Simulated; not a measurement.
## LaHg: energy less free atoms and pressure against volume scale

All results are calculated. Periodic Kohn-Sham DFT of a crystal at fixed atoms, scaled to volume_scale times the given cell; pressure positive in compression, energy less spherical unpolarised free atoms, largest_vzz the field gradient of largest size among the nuclei.

The cell before it is scaled or strained (space group Pm-3m, No. 221):
```
cell vectors (Å)
   3.8979     0.0000     0.0000
   0.0000     3.8979     0.0000
   0.0000     0.0000     3.8979
atoms (fractions of the cell vectors)
La  0.50000  0.50000  0.50000
Hg  0.00000  0.00000  0.00000
```

Settings of every row: method all-electron LAPW; functional PBE; relativity scalar; k mesh 9x9x9; filling fermi-dirac; smearing width 0.05 eV; basis error target 1 meV/atom; nucleus gaussian.

Atom start moment: 0 on all atoms.

Limits: no spin-orbit coupling on heavy atoms; the cell comes from a prototype or a list of computed structures and needn't be the stable phase.

| row | volume scale | V (Å³/atom) | energy less free atoms (eV/atom) | pressure (GPa) |
| --- | --- | --- | --- | --- |
| 1 | 0.95 | 28.131 | -2.9973 | 3.908 |
| 2 | 0.975 | 28.871 | -3.0115 | 2.269 |
| 3 | 1 | 29.612 | -3.0186 | 0.836 |
| 4 | 1.025 | 30.352 | ? | ? |
| 5 | 1.05 | 31.092 | -3.015 | -1.515 |

Question: what energy less free atoms and pressure should row 4 give?

Worked fit of energy less free atoms. Take u = (V_r/V)^(2/3) − 1 with V_r = 29.241 Å³ an atom, which is twice the finite (Eulerian) strain; such expansions in the strain, on which the Birch-Murnaghan equation of state is built, carry the rest volume and the bulk modulus. The shown rows have u = 0.02614, 0.00853, -0.00837, -0.04009. Least squares give energy less free atoms = −3.01587 + 0.4212 × u + 11.05 × u² eV/atom; a straight line predicts inner rows, each left out in turn, worse (root mean square 0.0076 against 5.4e-05 eV/atom). All shown rows lie on it to the printed digit. Its lowest point lies at u = -0.0191, or V = 30.1 Å³ an atom, and the curvature there gives the bulk modulus at fixed shape and fractions, B = (4/9)(1 + u)² E″(u)/V = 50.3 GPa. The withheld row has u = -0.02455, so the fit gives −3.01587 + 0.4212 × (-0.02455) + 11.05 × (-0.02455)² = -3.0196 eV/atom.

The calculation gave -3.0195 eV/atom. The fit lies 0.0001 eV/atom (0.45 % of the column's range) below it, one unit of the last digit.

Worked fit of pressure. Take u = (V_r/V)^(2/3) − 1 with V_r = 29.241 Å³ an atom, which is twice the finite (Eulerian) strain; such expansions in the strain, on which the Birch-Murnaghan equation of state is built, carry the rest volume and the bulk modulus. The shown rows have u = 0.02614, 0.00853, -0.00837, -0.04009. Least squares give pressure = 1.5298 + 85.023 × u + 226.56 × u² GPa; a straight line predicts inner rows, each left out in turn, worse (root mean square 0.16 against 0.0051 GPa). The rows lie off it by 0.001, -0.003, 0.002, 0.000. The pressure vanishes at u = -0.0189, or V = 30.09 Å³ an atom, and there the bulk modulus at fixed shape and fractions is B = −V dP/dV = (2/3)(1 + u) dP/du = 50 GPa. The withheld row has u = -0.02455, so the fit gives 1.5298 + 85.023 × (-0.02455) + 226.56 × (-0.02455)² = -0.421 GPa.

The calculation gave -0.418 GPa. The fit lies 0.003 GPa (0.055 % of the column's range) below it; its largest miss of a shown row is 0.003 GPa.

Run times: 5 timed runs behind this (inputs of 2 atoms) took 10 to 24 s of wall time each (median 10 s), on one thread of Arm Neoverse V2. Launch command: `dft run input.yaml --threads 1 --pin off --max-ram 2048MiB --backend cpu --events-out ev --progress --plain --runs-dir out`. The hosts were shared, and the program was a development build.
